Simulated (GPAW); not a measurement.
Runs of GPAW 26.7.0 on PtSe2 (Sudovikovite). It takes space group P-3m1 (No. 164, trigonal). The conventional cell has a = 3.724 Å, b = 3.724 Å, c = 5.062 Å, α = 90.00°, β = 90.00°, γ = 120.00°. Around Pt (site symmetry -3m) lie 6 Se at 2.49 Å. Around Se (site symmetry 3m) lie 3 Pt at 2.49 Å. 

```tsv
task	level	potentials or basis	spin	cell	k mesh	cutoff (eV)	maxiter	optimizer	fmax	max steps	band path	mesh quality	gap on the mesh (eV)	pressure (GPa)	largest force (eV/Å)
relaxation of cell and atoms	BP86	PAW data sets generated in the run's folder for this functional, pw	off	relaxed	6 × 6 × 4	600	150	BFGS	0.02 eV/Å	40	-	not flagged	0.93	0.1	-
single point	PBE0-1/3	GPAW PAW data sets (gpaw-data 1.2.1), pw	off	as given	3 × 3 × 2	450	60	-	-	-	-	coarse	none	-	-
band structure	vdW-DF-cx	GPAW PAW data sets (gpaw-data 1.2.1), pw	SOC, no magnetisation	as given	6 × 6 × 4	600	150	-	-	-	GMKGALHA,LM,KH	not flagged	-	-	(a)
relaxation of cell and atoms	r4SCAN	GPAW PAW data sets (gpaw-data 1.2.1), pw	off	relaxed to 1 GPa	6 × 6 × 4	600	150	FIRE	0.05 eV/Å	60	-	not flagged	none	0.9	0.05
```

Alike in all rows: smearing fermi-dirac 0.05 eV.

Problem. Estimate the missing entries.

Solution. (a) 0.78.

Caveats: some runs use coarse meshes; the PAW data sets were made with another functional, which shifts forces and pressure a little (some runs); the real-space grid changes only in steps as the cell moves (some runs); spin-orbit coupling is left out, which moves the levels of the heavy elements (some runs); exact exchange converges slowly with the k mesh, and this mesh is small (some runs); spin-orbit coupling was added after a scalar SCF, so levels and gaps hold it while energy, forces, pressure and moments don't (some runs).

A k mesh can miss the band edges, and rows without SOC leave out spin-orbit coupling on Pt, Se.

A gap of «none» marks a metal or a gap under the smearing width.

Runs at the PBE level aren't shown here.

Wall-clock times with 3 atoms in the input: vdW-DF-cx band structure, 51 s; BP86 cell relaxation, 4.1 min; r4SCAN cell relaxation, 8.6 min; PBE0-1/3 single point, 33 min. They ran on one thread of AMD EPYC 9R14 (Zen 4) or Arm Neoverse V1. Each time covers all that its run computed. The hosts were shared with other jobs.
